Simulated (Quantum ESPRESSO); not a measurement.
# AgI (Iodargyrite) (P6_3mc) in Quantum ESPRESSO: a series of runs

Aim: see how the results for AgI (Iodargyrite) move with the level of theory and the settings. Levels: PBE, LDA. Tasks: phonons, phonons and Raman activities, dielectric tensor.

Everything below comes from runs of Quantum ESPRESSO 7.5. Logs are shortened: lines on timing, memory, paths and dates and some standing lists are left out, and cuts for length are marked.

**1. Starting point**

The structure is hexagonal, space group P6_3mc (No. 186). Conventional cell: a = 4.590 Å, b = 4.590 Å, c = 7.520 Å, α = 90.00°, β = 90.00°, γ = 120.00°. I (site symmetry 3m) has 4 Ag at 2.78 to 2.82 Å as nearest neighbours. Around Ag (site symmetry 3m) lie 4 I at 2.78 to 2.82 Å.

**2. Phonons, PBE**

The input, pw.in:

```
&CONTROL
  calculation = 'scf'
  prefix = 'pwscf'
  outdir = './tmp'
  pseudo_dir = './pseudo'
  tprnfor = .true.
  tstress = .true.
  disk_io = 'low'
/
&SYSTEM
  ibrav = 0
  nat = 4
  ntyp = 2
  ecutwfc = 36
  ecutrho = 216
  nbnd = 26
  occupations = 'smearing'
  smearing = 'fd'
  degauss = 0.00367493
/
&ELECTRONS
  conv_thr = 8d-10
  electron_maxstep = 120
  mixing_beta = 0.5
/
ATOMIC_SPECIES
I    126.9045 I.GGA_PBE-JTH.UPF
Ag   107.8682 Ag.GGA_PBE-JTH.UPF
CELL_PARAMETERS angstrom
   4.5900000000    0.0000000000    0.0000000000
  -2.2950000000    3.9750566034    0.0000000000
   0.0000000000    0.0000000000    7.5200000000
ATOMIC_POSITIONS crystal
I      0.3333333333    0.6666666667    0.5000000000
I      0.6666666667    0.3333333333    0.0000000000
Ag     0.3333333333    0.6666666667    0.1300000000
Ag     0.6666666667    0.3333333333    0.6300000000
K_POINTS automatic
6 6 4 0 0 1
```

The input, relax.in:

```
&CONTROL
  calculation = 'vc-relax'
  prefix = 'pwscf'
  outdir = './tmp'
  pseudo_dir = './pseudo'
  tprnfor = .true.
  tstress = .true.
  disk_io = 'low'
  nstep = 40
  forc_conv_thr = 0.0001
  etot_conv_thr = 1d-06
/
&SYSTEM
  ibrav = 0
  nat = 4
  ntyp = 2
  ecutwfc = 36
  ecutrho = 216
  nbnd = 26
  occupations = 'smearing'
  smearing = 'fd'
  degauss = 0.00367493
/
&ELECTRONS
  conv_thr = 8d-10
  electron_maxstep = 120
  mixing_beta = 0.5
/
&IONS
  ion_dynamics = 'bfgs'
/
&CELL
  cell_dynamics = 'bfgs'
  press = 0
  press_conv_thr = 0.2
/
ATOMIC_SPECIES
I    126.9045 I.GGA_PBE-JTH.UPF
Ag   107.8682 Ag.GGA_PBE-JTH.UPF
CELL_PARAMETERS angstrom
   4.5900000000    0.0000000000    0.0000000000
  -2.2950000000    3.9750566034    0.0000000000
   0.0000000000    0.0000000000    7.5200000000
ATOMIC_POSITIONS crystal
I      0.3333333333    0.6666666667    0.5000000000
I      0.6666666667    0.3333333333    0.0000000000
Ag     0.3333333333    0.6666666667    0.1300000000
Ag     0.6666666667    0.3333333333    0.6300000000
K_POINTS automatic
6 6 4 0 0 1
```

The input, scf2.in:

```
&CONTROL
  calculation = 'scf'
  prefix = 'pwscf'
  outdir = './tmp'
  pseudo_dir = './pseudo'
  tprnfor = .true.
  tstress = .true.
  disk_io = 'low'
/
&SYSTEM
  ibrav = 0
  nat = 4
  ntyp = 2
  ecutwfc = 36
  ecutrho = 216
  nbnd = 26
  occupations = 'fixed'
/
&ELECTRONS
  conv_thr = 1d-13
  electron_maxstep = 120
  mixing_beta = 0.5
  startingpot = 'file'
  startingwfc = 'file'
/
ATOMIC_SPECIES
I    126.9045 I.GGA_PBE-JTH.UPF
Ag   107.8682 Ag.GGA_PBE-JTH.UPF
CELL_PARAMETERS angstrom
   4.7037013936    0.0000000000    0.0000000000
  -2.3518506968    4.0735248987    0.0000000000
   0.0000000000    0.0000000000    7.6848560474
ATOMIC_POSITIONS crystal
I      0.3333333333    0.6666666667    0.5025417672
I      0.6666666667    0.3333333333    0.0025417672
Ag     0.3333333333    0.6666666667    0.1274582328
Ag     0.6666666667    0.3333333333    0.6274582328
K_POINTS automatic
6 6 4 0 0 1
```

The input, ph.in:

```
phonons of AgI
&INPUTPH
  prefix = 'pwscf'
  outdir = './tmp'
  tr2_ph = 1d-16
  fildyn = 'dyn'
  niter_ph = 60
  alpha_mix(1) = 0.7
  epsil = .true.
/
0.0000000000 0.0000000000 0.0000000000
```

The input, dynmat.in:

```
&INPUT
  fildyn = 'dyn'
  asr = 'crystal'
  lperm = .true.
  filout = 'dynmat.disp'
  fileig = 'dynmat.eig'
/
```

The input, dynmat_lo.in:

```
&INPUT
  fildyn = 'dyn'
  asr = 'crystal'
  filout = 'dynmat_lo.disp'
  fileig = 'dynmat_lo.eig'
  q(1) = 0
  q(2) = 0
  q(3) = 1
/
```

Potentials or basis: JTH 2.0 PBE.

Started as:

```sh
> OMP_NUM_THREADS=1 pw.x -in pw.in > pw.out
> OMP_NUM_THREADS=1 pw.x -in relax.in > relax.out
> OMP_NUM_THREADS=1 pw.x -in scf2.in > scf2.out
> OMP_NUM_THREADS=1 ph.x -in ph.in > ph.out
> OMP_NUM_THREADS=1 dynmat.x -in dynmat.in > dynmat.out
> OMP_NUM_THREADS=1 dynmat.x -in dynmat_lo.in > dynmat_lo.out
```

pw.out:

```text
This program is part of the open-source Quantum ESPRESSO suite
     for quantum simulation of materials; please cite
         "P. Giannozzi et al., J. Phys.:Condens. Matter 21 395502 (2009);
         "P. Giannozzi et al., J. Phys.:Condens. Matter 29 465901 (2017);
         "P. Giannozzi et al., J. Chem. Phys. 152 154105 (2020);
     in publications or presentations arising from this work. More details at

     file I.GGA_PBE-JTH.UPF: wavefunction(s)  0S 0P renormalized
     file Ag.GGA_PBE-JTH.UPF: wavefunction(s)  5S 0S 5P 0P 4D 0D renormalized
     Message from routine setup:
     using ibrav=0 with symmetry is DISCOURAGED, use correct ibrav instead

     G-vector sticks info
     --------------------
     sticks:   dense  smooth     PW     G-vecs:    dense   smooth      PW
     Sum        1123     745    211                49681    27127    4271

     Using Slab Decomposition

     bravais-lattice index     =            0
     lattice parameter (alat)  =       8.6738  a.u.
     unit-cell volume          =     925.9136 (a.u.)^3
     number of atoms/cell      =            4
     number of atomic types    =            2
     number of electrons       =        36.00
     number of Kohn-Sham states=           26
     kinetic-energy cutoff     =      36.0000  Ry
     charge density cutoff     =     216.0000  Ry
     scf convergence threshold =      8.0E-10
     mixing beta               =       0.5000
     number of iterations used =            8  plain     mixing
     Exchange-correlation= SLA PW PBX PBC
                           (   1   4   3   4   0   0   0)

     celldm(1)=   8.673843  celldm(2)=   0.000000  celldm(3)=   0.000000
     celldm(4)=   0.000000  celldm(5)=   0.000000  celldm(6)=   0.000000

     crystal axes: (cart. coord. in units of alat)
               a(1) = (   1.000000   0.000000   0.000000 )
               a(2) = (  -0.500000   0.866025   0.000000 )
               a(3) = (   0.000000   0.000000   1.638344 )

     reciprocal axes: (cart. coord. in units 2 pi/alat)
               b(1) = (  1.000000  0.577350 -0.000000 )
               b(2) = (  0.000000  1.154701  0.000000 )
               b(3) = (  0.000000 -0.000000  0.610372 )

     PseudoPot. # 1 for I  read from file:
     I.GGA_PBE-JTH.UPF
     Pseudo is Projector augmented-wave + core cor, Zval =  7.0
     Generated using ATOMPAW code
     Shape of augmentation charge: SINC**2
     Using radial grid of 1095 points,  4 beta functions with:
                l(1) =   0
                l(2) =   0
                l(3) =   1
                l(4) =   1
     Q(r) pseudized with 0 coefficients

     PseudoPot. # 2 for Ag read from file:
     Ag.GGA_PBE-JTH.UPF
     Pseudo is Projector augmented-wave + core cor, Zval = 11.0
     Generated using ATOMPAW code
     Shape of augmentation charge: BESSEL
     Using radial grid of 1085 points,  6 beta functions with:
                l(1) =   0
                l(2) =   0
                l(3) =   1
                l(4) =   1
                l(5) =   2
                l(6) =   2
     Q(r) pseudized with 0 coefficients

     atomic species   valence    mass     pseudopotential
     I                 7.00   126.90450     I ( 1.00)
     Ag               11.00   107.86820     Ag( 1.00)

     12 Sym. Ops. (no inversion) found ( 6 have fractional translation)

   Cartesian axes

     site n.     atom                  positions (alat units)
         1        I      tau(   1) = (  -0.0000000   0.5773503   0.8191721  )
         2        I      tau(   2) = (   0.5000000   0.2886751   0.0000000  )
         3        Ag     tau(   3) = (  -0.0000000   0.5773503   0.2129847  )
         4        Ag     tau(   4) = (   0.5000000   0.2886751   1.0321569  )

     number of k points=    14  Fermi-Dirac smearing, width (Ry)=  0.0037
                       cart. coord. in units 2pi/alat
        k(    1) = (   0.0000000   0.0000000   0.0762965), wk =   0.0277778
        k(    2) = (   0.0000000   0.0000000   0.2288896), wk =   0.0277778
        k(    3) = (   0.0000000   0.1924501   0.0762965), wk =   0.1666667
        k(    4) = (   0.0000000   0.1924501   0.2288896), wk =   0.1666667
        k(    5) = (   0.0000000   0.3849002   0.0762965), wk =   0.1666667
        k(    6) = (   0.0000000   0.3849002   0.2288896), wk =   0.1666667
        k(    7) = (   0.0000000  -0.5773503   0.0762965), wk =   0.0833333
        k(    8) = (   0.0000000  -0.5773503   0.2288896), wk =   0.0833333
        k(    9) = (   0.1666667   0.2886751   0.0762965), wk =   0.1666667
        k(   10) = (   0.1666667   0.2886751   0.2288896), wk =   0.1666667
        k(   11) = (   0.1666667   0.4811252   0.0762965), wk =   0.3333333
        k(   12) = (   0.1666667   0.4811252   0.2288896), wk =   0.3333333
        k(   13) = (   0.3333333   0.5773503   0.0762965), wk =   0.0555556
        k(   14) = (   0.3333333   0.5773503   0.2288896), wk =   0.0555556

     Dense  grid:    49681 G-vectors     FFT dimensions: (  45,  45,  72)

     Smooth grid:    27127 G-vectors     FFT dimensions: (  36,  36,  60)

     Check: negative core charge=   -0.000001

     Initial potential from superposition of free atoms

     starting charge      35.9989, renormalised to      36.0000

     negative rho (up, down):  8.597E-03 0.000E+00
     Starting wfcs are   52 randomized atomic wfcs

     Self-consistent Calculation

     iteration #  1     ecut=    36.00 Ry     beta= 0.50
     Davidson diagonalization with overlap
     ethr =  1.00E-02,  avg # of iterations =  4.4

     Threshold (ethr) on eigenvalues was too large:
     Diagonalizing with lowered threshold

     Davidson diagonalization with overlap
     ethr =  9.12E-05,  avg # of iterations =  4.4

     negative rho (up, down):  9.599E-03 0.000E+00

     total energy              =   -1468.60150381 Ry
     estimated scf accuracy    <       0.03997732 Ry

     iteration #  2     ecut=    36.00 Ry     beta= 0.50
     Davidson diagonalization with overlap
     ethr =  1.11E-04,  avg # of iterations =  2.0

     negative rho (up, down):  9.688E-03 0.000E+00

     total energy              =   -1468.61124116 Ry
     estimated scf accuracy    <       0.00545916 Ry

     iteration #  3     ecut=    36.00 Ry     beta= 0.50
     Davidson diagonalization with overlap
     ethr =  1.52E-05,  avg # of iterations =  2.4

     negative rho (up, down):  9.987E-03 0.000E+00

     total energy              =   -1468.61225094 Ry
     estimated scf accuracy    <       0.00071351 Ry

     iteration #  4     ecut=    36.00 Ry     beta= 0.50
     Davidson diagonalization with overlap
     ethr =  1.98E-06,  avg # of iterations =  3.4
[... 19 lines left out ...]
     negative rho (up, down):  9.941E-03 0.000E+00

     total energy              =   -1468.61228614 Ry
     estimated scf accuracy    <       0.00000039 Ry

     iteration #  7     ecut=    36.00 Ry     beta= 0.50
     Davidson diagonalization with overlap
     ethr =  1.09E-09,  avg # of iterations =  2.0

     negative rho (up, down):  9.929E-03 0.000E+00

     total energy              =   -1468.61228623 Ry
     estimated scf accuracy    <          5.6E-09 Ry

     iteration #  8     ecut=    36.00 Ry     beta= 0.50
     Davidson diagonalization with overlap
     ethr =  1.56E-11,  avg # of iterations =  2.1

     negative rho (up, down):  9.926E-03 0.000E+00

     End of self-consistent calculation

          k = 0.0000 0.0000 0.0763 (  3387 PWs)   bands (ev):

    -8.1956  -7.9245   0.3632   0.4030   0.4554   0.4554   0.6039   0.6039
     1.5114   1.5114   1.5997   1.5997   1.7915   3.8788   3.8788   4.3458
     4.5668   4.5668   6.2035   7.3082  10.4263  10.4284  10.4284  11.2852
    11.2852  11.7836

          k = 0.0000 0.0000 0.2289 (  3381 PWs)   bands (ev):

    -8.1187  -8.0065   0.3050   0.3096   0.4912   0.4912   0.5520   0.5520
     1.5430   1.5430   1.5803   1.5803   2.4599   3.4065   4.0721   4.0721
     4.3564   4.3564   7.0524   7.3576  10.1117  10.5789  10.5789  10.7496
    10.9155  10.9155

          k = 0.0000 0.1925 0.0763 (  3389 PWs)   bands (ev):

    -8.1345  -7.8933   0.3620   0.4261   0.4945   0.4980   0.6165   0.6682
     1.4820   1.5134   1.5880   1.6110   1.8404   3.2356   3.6148   3.7280
     4.3243   4.4022   6.9588   7.9917   9.8139  10.5273  10.7231  10.9964
    11.6879  11.8199

          k = 0.0000 0.1925 0.2289 (  3389 PWs)   bands (ev):

    -8.0655  -7.9656   0.2891   0.3078   0.5187   0.5372   0.5813   0.6083
     1.5289   1.5450   1.5822   1.5857   2.4599   3.1966   3.5020   3.8373
     3.9252   4.1618   7.6246   8.0315   9.6891   9.9000  10.7335  10.9615
    11.2926  11.3932

          k = 0.0000 0.3849 0.0763 (  3379 PWs)   bands (ev):

    -7.9986  -7.8387   0.2943   0.4276   0.5643   0.6363   0.7268   0.8181
     1.4787   1.5540   1.5916   1.6355   1.9063   2.3887   2.8128   3.1156
     3.9011   4.0616   7.6997   8.3176   9.6545  10.1180  10.9485  11.7736
    11.9928  12.6102

          k = 0.0000 0.3849 0.2289 (  3369 PWs)   bands (ev):

    -7.9516  -7.8853   0.2294   0.2727   0.6271   0.6391   0.6884   0.7307
     1.5378   1.5747   1.6074   1.6118   2.1616   2.4313   3.0427   3.3915
     3.6644   3.7787   7.7915   8.2696   9.5345   9.7642  11.4316  11.4835
    11.6716  12.3336

          k = 0.0000-0.5774 0.0763 (  3394 PWs)   bands (ev):

    -7.9146  -7.8244   0.3013   0.3878   0.5935   0.6953   0.7767   0.9071
     1.5397   1.6007   1.6537   1.6602   1.8659   2.0223   2.5225   2.8581
     3.5841   3.8854   7.8447   8.2240   9.5474  10.2545  10.9141  11.7404
    12.3409  13.9780

          k = 0.0000-0.5774 0.2289 (  3374 PWs)   bands (ev):

    -7.8870  -7.8496   0.2161   0.2379   0.6696   0.7241   0.7559   0.7970
     1.6094   1.6285   1.6853   1.6937   1.7917   1.8954   3.0818   3.1669
     3.5535   3.5848   7.6817   8.0906   9.4985   9.6899  11.5749  11.6253
    12.3278  12.7163

          k = 0.1667 0.2887 0.0763 (  3380 PWs)   bands (ev):

    -8.0353  -7.8506   0.3578   0.4430   0.5053   0.5944   0.7029   0.7713
     1.4571   1.5125   1.6040   1.6280   1.9175   2.7046   2.9232   3.1666
     4.0277   4.0509   7.7435   8.6908   9.7073   9.9374  10.9191  10.9282
    12.0094  12.2688

          k = 0.1667 0.2887 0.2289 (  3382 PWs)   bands (ev):

    -7.9815  -7.9049   0.2731   0.3054   0.5682   0.5724   0.6756   0.7009
     1.5197   1.5561   1.6032   1.6076   2.3209   2.7088   3.0988   3.3503
     3.7473   3.7525   8.0715   8.6149   9.6669   9.6790  10.6954  10.9247
    11.5807  12.0532

          k = 0.1667 0.4811 0.0763 (  3381 PWs)   bands (ev):

    -7.9160  -7.8237   0.3692   0.4776   0.5704   0.6857   0.7708   0.8854
     1.4846   1.5317   1.6537   1.6616   1.8359   2.2491   2.4466   2.7514
     3.5535   3.6736   8.2982   8.8413   9.4240  10.2718  10.7757  11.7755
    12.2061  12.8211

          k = 0.1667 0.4811 0.2289 (  3372 PWs)   bands (ev):

    -7.8878  -7.8496   0.2873   0.3184   0.5958   0.6780   0.7709   0.8004
     1.5436   1.5675   1.6584   1.7195   1.8824   2.0919   2.8262   3.1455
     3.3328   3.6067   8.1382   8.5725   9.7324   9.9830  10.6310  11.3974
    12.1473  12.3870

          k = 0.3333 0.5774 0.0763 (  3375 PWs)   bands (ev):

    -7.8454  -7.8454   0.4292   0.5850   0.5850   0.8171   0.8236   0.8236
     1.5120   1.5305   1.5371   1.5371   2.0132   2.0132   2.1121   3.1395
     3.1395   3.2906   9.0440   9.0440   9.0468  11.1525  11.1525  11.3563
    12.5958  12.5958

          k = 0.3333 0.5774 0.2289 (  3378 PWs)   bands (ev):

    -7.8437  -7.8437   0.4105   0.4105   0.5131   0.6651   0.8510   0.8510
     1.5106   1.5210   1.6975   1.6975   1.9061   1.9061   2.4696   2.9409
     3.4157   3.4157   8.6328   8.6328   9.7643  10.6296  10.6296  10.7885
    12.9036  12.9875

     the Fermi energy is     5.4061 ev

!    total energy              =   -1468.61228623 Ry
     total all-electron energy =     -1468.612286 Ry
     estimated scf accuracy    <          1.5E-10 Ry
     smearing contrib. (-TS)   =      -0.00000000 Ry
     internal energy E=F+TS    =   -1468.61228623 Ry

     The total energy is F=E-TS. E is the sum of the following terms:
     one-electron contribution =     -61.11975370 Ry
     hartree contribution      =      56.96244817 Ry
     xc contribution           =     -83.39953419 Ry
     ewald contribution        =    -146.87016551 Ry
     one-center paw contrib.   =   -1234.18528100 Ry

     convergence has been achieved in   8 iterations

     negative rho (up, down):  9.926E-03 0.000E+00

     Forces acting on atoms (cartesian axes, Ry/au):

     atom    1 type  1   force =     0.00000000    0.00000000    0.00341127
     atom    2 type  1   force =     0.00000000    0.00000000    0.00341127
     atom    3 type  2   force =     0.00000000    0.00000000   -0.00341127
     atom    4 type  2   force =     0.00000000    0.00000000   -0.00341127

     Total force =     0.006823     Total SCF correction =     0.000005

     Computing stress (Cartesian axis) and pressure

     negative rho (up, down):  9.926E-03 0.000E+00
          total   stress  (Ry/bohr**3)                   (kbar)     P=       21.50
   0.00013093  -0.00000000   0.00000000           19.26       -0.00        0.00
   0.00000000   0.00013093   0.00000000            0.00       19.26        0.00
   0.00000000   0.00000000   0.00017651            0.00        0.00       25.96

=------------------------------------------------------------------------------=
   JOB DONE.
=------------------------------------------------------------------------------=
```

Wall time 24 min (1 thread of Arm Neoverse V2, shared host); peak memory 0.27 GiB.

Results:

```yaml
Free_energy: -19981.5507 eV
Relaxed_volume: 36.81 Å³/atom
Relaxed_cell: a = 4.704 Å, b = 4.704 Å, c = 7.685 Å, α = 90.00°, β = 90.00°, γ = 120.00°
Space_group_after_relaxing_to_0.05_Å: P6_3mc (No. 186)
Pressure_after_relaxing: 0.0 GPa
Electronic_dielectric_tensor_diagonal: 5.08, 5.08, 4.94
Born_charges_mean_of_the_diagonal: I -1.30; Ag +1.29 e
Highest_phonon_frequency_at_Γ_LO-TO_splitting_left_out: 109 cm⁻¹
Static_dielectric_tensor_diagonal: 7.32, 7.32, 7.30
```

Step by step:
```csv
step,energy change (eV),largest force (eV/Å),pressure (GPa),volume (Å³)
1,0.0000,0.0877,2.15,137.21
2,-0.0193,0.0667,1.75,138.72
3,-0.0366,0.0477,1.35,140.43
4,-0.0546,0.0254,0.78,143.07
5,-0.0644,0.0042,0.08,146.77
6,-0.0646,0.0028,0.01,147.21
7,-0.0646,0.0032,0.00,147.27
8,-0.0646,0.0040,-0.01,147.32
9,-0.0647,0.0053,-0.02,147.35
10,-0.0647,0.0069,-0.02,147.38
11,-0.0648,0.0089,-0.02,147.40
12,-0.0648,0.0112,-0.02,147.39
13,-0.0648,0.0118,-0.02,147.36
14,-0.0649,0.0106,-0.01,147.31
15,-0.0649,0.0066,0.01,147.24
16,-0.0649,0.0021,0.01,147.22
17,-0.0649,0.0002,0.01,147.25
```

Final structure:
```
CELL_PARAMETERS angstrom
4.70370 0.00000 0.00000
-2.35185 4.07352 0.00000
0.00000 0.00000 7.68486
ATOMIC_POSITIONS crystal
I 0.33333 0.66667 0.50254
I 0.66667 0.33333 0.00254
Ag 0.33333 0.66667 0.12746
Ag 0.66667 0.33333 0.62746
```

Levels at points of the mesh, in eV from the valence-band top:
```csv
k point,band 14,band 15,band 16,band 17,band 18,band 19,band 20,band 21,band 22,band 23
"(0.00, 0.00, 0.12)",-0.57,-0.57,-0.22,0.00,0.00,1.60,2.71,5.94,5.94,5.96
```

Phonon frequencies in cm⁻¹ (negative: imaginary):
```csv
q point,frequencies
"(0.000, 0.000, 0.000)",-2 -1 -1 21 21 72 91 92 92 96 96 109
```

Electronic dielectric tensor:
```
5.08 0.00 0.00
0.00 5.08 0.00
0.00 0.00 4.94
```

Born effective charge tensors (e):
atom 1, I
```
-1.30  0.00  0.00
 0.00 -1.30  0.00
 0.00  0.00 -1.30
```
atom 2, I
```
-1.30  0.00  0.00
 0.00 -1.30  0.00
 0.00  0.00 -1.30
```
atom 3, Ag
```
1.28 0.00 0.00
0.00 1.28 0.00
0.00 0.00 1.30
```
atom 4, Ag
```
1.28 0.00 0.00
0.00 1.28 0.00
0.00 0.00 1.30
```

Optical modes at Γ, degenerate ones joined, polar ones without the macroscopic field:
| cm⁻¹ | components | symmetry | active in | IR intensity, summed ((D/Å)²/amu) |
| --- | --- | --- | --- | --- |
| 21 | 2 | E2 | Raman | 0.00 |
| 72 | 1 | B1 | silent | 0.00 |
| 91 | 1 | A1 | IR and Raman | 1.34 |
| 92 | 2 | E1 | IR and Raman | 2.63 |
| 96 | 2 | E2 | Raman | 0.00 |
| 109 | 1 | B1 | silent | 0.00 |

Zone-centre frequencies without and with the macroscopic field along z (cm⁻¹):
```tsv
	optical modes in rising order
without	21 21 72 91 92 92 96 96 109
with the field	21 21 72 92 92 96 96 109 110
```

Static dielectric tensor, electrons and zone-centre modes:
```
7.32 0.00 0.00
0.00 7.32 0.00
0.00 0.00 7.30
```


(Continued in part 2 of 3.)
